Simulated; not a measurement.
A calculation with the unnamed code. Plane-wave DFT: natural occupations of the f shells on orthogonalised atomic orbitals at the end of the run, rising, by spin; atoms or cell relaxed as the task says.

```
cell
1.0
    -4.7583   -1.5237   -5.6478
    -6.1387    4.5710   -0.0036
     1.3804    6.0946   -5.6442
Gd Ga O
1 15 24
Direct
  0.6513 0.6661 0.6632
  0.9013 0.4161 0.4132
  0.1513 0.1661 0.1632
  0.4013 0.9161 0.9132
  0.5987 0.0839 0.0868
  0.8487 0.8339 0.8368
  0.0987 0.5839 0.5868
  0.3487 0.3339 0.3368
  0.4656 0.7155 0.3298
  0.7156 0.4655 0.0798
  0.9656 0.2155 0.8298
  0.2156 0.9655 0.5798
  0.7844 0.0345 0.4202
  0.0344 0.7845 0.1702
  0.2844 0.5345 0.9202
  0.5344 0.2845 0.6702
  0.5001 0.4923 0.7558
  0.7501 0.2423 0.5058
  0.0001 0.9923 0.2558
  0.2501 0.7423 0.0058
  0.7499 0.2577 0.9942
  0.9999 0.0077 0.7442
  0.2499 0.7577 0.4942
  0.4999 0.5077 0.2442
  0.4113 0.9351 0.1515
  0.6613 0.6851 0.9015
  0.9113 0.4351 0.6515
  0.1613 0.1851 0.4015
  0.8387 0.8149 0.5985
  0.0887 0.5649 0.3485
  0.3387 0.3149 0.0985
  0.5887 0.0649 0.8485
  0.0713 0.5982 0.8192
  0.3213 0.3482 0.5692
  0.5713 0.0982 0.3192
  0.8213 0.8482 0.0692
  0.1787 0.1518 0.9308
  0.4287 0.9018 0.6808
  0.6787 0.6518 0.4308
  0.9287 0.4018 0.1808
```

Starting moments (μB): Gd 7; others 0.

- cell charge: 0 e
- spin: collinear
- scf start: atoms
- lower state search: off
- functional: PBEsol
- wave cutoff: 420 eV
- k mesh: 2, 2, 2
- k shift: 0.5, 0.5, 0.5 mesh steps
- gaussian smearing: 0.02 eV
- task: relax atoms

Task: How are the f shells occupied at the end?

Result: 

| shell atom | shell element | shell spin | shell occupation 1 (e) | shell occupation 2 (e) | shell occupation 3 (e) | shell occupation 4 (e) | shell occupation 5 (e) | shell occupation 6 (e) | shell occupation 7 (e) |
| --- | --- | --- | --- | --- | --- | --- | --- | --- | --- |
| 1 | Gd | up | 1 | 1 | 1 | 1 | 1 | 1 | 1 |
| 1 | Gd | down | 0 | 0.01 | 0.01 | 0.01 | 0.03 | 0.04 | 0.04 |

Caveats: Gd without a U keeps its half-filled shell, but its 4f levels lie too near the Fermi level; occupations loosely converged; open f or d shells may hold a state above the lowest; the supercell is small.

Timing: 4 timed runs behind this (inputs of 10 to 40 atoms) took 5.8 s to 2.7 min of wall time each, on 8 threads of Arm Neoverse V2. For example: PBEsol single point (40 atoms), 5.8 s; PBEsol cell relaxation (10 atoms), 15 s; PBEsol relaxation (40 atoms), 2.7 min. Launch command: `dft run input.yaml --threads 8 --pin off --max-ram 16384MiB --backend cpu --events-out ev --progress --plain --runs-dir out`. Each time covers all that its run computed. The hosts were shared, so the times are rough. The program was a development build.
